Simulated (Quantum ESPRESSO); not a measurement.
# LiPb under changes of volume

One of the cells (21.844 Å³/atom); the others are scaled copies at fixed shape and fractional positions:

```
CELL_PARAMETERS angstrom
3.52200 0.00000 0.00000
0.00000 3.52200 0.00000
0.00000 0.00000 3.52200
ATOMIC_POSITIONS crystal
Pb 0.00000 0.00000 0.00000
Li 0.50000 0.50000 0.50000
```

```yaml
Program: Quantum ESPRESSO 7.5
Functional: PBE
Potentials_or_basis: SSSP 1.3 efficiency PBE
Cutoff: 748 eV
Density_cutoff: 5987 eV
k_mesh: 8 × 8 × 8
Occupations: fermi-dirac, width 0.05 eV
Spin: no spin polarisation
```

```csv
volume (Å³/atom),energy over the lowest point (meV/atom),pressure (GPa)
20.534,27.57,4.1
20.971,17.46,3.1
21.407,9.85,2.3
21.844,?,?
22.281,1.32,0.7
22.718,0.00,0.1
23.155,0.39,-0.5
```

Q: What does the run at 21.844 Å³/atom give?

A: Energy over the lowest point 4.54 meV/atom; pressure 1.5 GPa.

Worked out: A Birch-Murnaghan fit of order 3 (a polynomial in V^(-2/3)) to the other rows has its minimum at 22.83 Å³/atom with B0 = V·E''(V) = 32 GPa and B' = 3.9. It gives 4.55 meV/atom at 21.844 Å³/atom, against the run's 4.54, and -dE/dV = 1.6 GPa, against 1.5.

Energies are extrapolated to zero smearing.

Time and hardware: 7 timed runs behind this (PBE single point; inputs of 2 atoms) needed 26 to 40 s of wall time each (median 30 s), on one thread of Arm Neoverse V2. Launch command: `OMP_NUM_THREADS=1 pw.x -in pw.in > pw.out`. The hosts were shared, so the times are rough.
